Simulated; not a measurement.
Runs of the program on InTe. The structure is cubic, space group Fm-3m (No. 225). Conventional cell: a = 6.160 Å, b = 6.160 Å, c = 6.160 Å, α = 90.00°, β = 90.00°, γ = 90.00°. Te (site symmetry m-3m) is surrounded by 6 In at 3.08 Å. In (site symmetry m-3m) is surrounded by 6 Te at 3.08 Å.

| task | level | potentials or basis | cell | k mesh | cutoff (eV) | q mesh | points for each segment of the path | gap on the mesh (eV) | pressure (GPa) | V0 of scaled cells (Å³/atom) | B0 (GPa) |
| --- | --- | --- | --- | --- | --- | --- | --- | --- | --- | --- | --- |
| phonons | PBEsol | built-in PAW | as given | 6 × 6 × 6 | 420 | 2 × 2 × 2 | 8 | none | - | - | - |
| equation of state | RPBE+D4 | built-in PAW | as given | 8 × 8 × 8 | 420 | - | - | - | - | 29.40 | (b) |
| band structure | PBE | built-in PAW earlier set | as given | 8 × 8 × 8 | 710 | - | 14 | none | (a) | - | - |
| single point | PBE | built-in PAW | as given | 8 × 8 × 8 | 250 | - | - | none | 3.1 | - | - |
| relaxation of cell and atoms | BLYP | built-in PAW | relaxed | 8 × 8 × 8 | 420 | - | - | - | 0.0 | - | - |
| equation of state | LDA | built-in PAW | as given | 8 × 8 × 8 | 420 | - | - | - | - | 28.44 | 52 |

Alike in all rows: no spin polarisation; smearing fermi-dirac 0.05 eV.

Question: Estimate the missing entries.

Answer: (a) 3.0; (b) 46.

Caveats: the PAW data sets come from PBE, with cores solved anew for the run's functional, which leaves a small shift of forces and pressure (some runs); the potentials were made for another functional, which shifts forces and pressure (some runs); spin-orbit coupling is left out, which moves the levels of the heavy elements (some runs); the pressure holds a Pulay correction of +38.1 GPa for the finite cutoff (some runs); the cutoff lies under the one recommended for these potentials (some runs); the volume moved by over 15 % (some runs); the plane-wave basis is chosen anew once the cell has moved, so the energies of steps on either side of that aren't comparable (some runs).

A k mesh can miss the band edges, and the runs leave out spin-orbit coupling on In, Te.

A gap of «none» marks a metal or a gap under the smearing width.

The runs don't all hold the same shells in valence.

Wall times: PBE single point (2 atoms), 0.6 s; BLYP cell relaxation (2 atoms), 4.3 s; LDA equation of state (2 atoms), 7.7 s; RPBE+D4 equation of state (2 atoms), 8.5 s; PBE band structure (2 atoms), 9 s; PBEsol phonon run, 20 s. They ran on 2 threads of Arm Neoverse V2. Launch command of the longest: `dft run input.yaml --threads 2 --pin off --max-ram 5120MiB --backend cpu --events-out ev --progress --plain --runs-dir out`. Each time covers all that its run computed. The hosts were shared with other jobs. The program was a development build.
